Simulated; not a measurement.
Space group Pm-3m (No. 221). a = 3.961 Å, b = 3.961 Å, c = 3.961 Å, α = 90.00°, β = 90.00°, γ = 90.00°
| atom | site | symmetry | x | y | z |
| --- | --- | --- | --- | --- | --- |
| Nb | 1a | m-3m | 0.0000 | 0.0000 | 0.0000 |
| Ag | 1b | m-3m | 0.5000 | 0.5000 | 0.5000 |
| O | 3d | 4/mm.m | 0.5000 | 0.0000 | 0.0000 |

Equation of state of this NbAgO₃ structure (not necessarily the ground state), with shape and atoms relaxed at each volume where symmetry leaves them free. Computed with DFT r2SCAN, scalar-relativistic, plane waves, PAW.

Plane waves to 500 eV, a k mesh through Γ of 8×8×8 on the computed 5-atom cell and Gaussian smearing (0.02 eV); no spin polarisation.

```
V (Å³/atom) E − E(largest V) (meV/atom) P (GPa) gap on mesh (eV)
     11.683                         6.90    15.14              1.90
     12.056                       -18.57     6.97              1.86
     12.429                       -26.51     0.04              1.81
     12.802                       -19.57    -5.85              1.76
     13.175                         0.00   -10.84              1.71
```

Question: Fit a third-order Birch–Murnaghan equation to E(V).

Answer: V0 = 12.43 Å³/atom, B0 = 212 GPa, B0' = 4.5.

Symmetry holds off the tilts and polar distortions that many cubic perovskites undergo.

Cost: 5 runs of about 1.1 core-minutes in all, on AMD EPYC 7R43 (Zen 3) (shared hosts).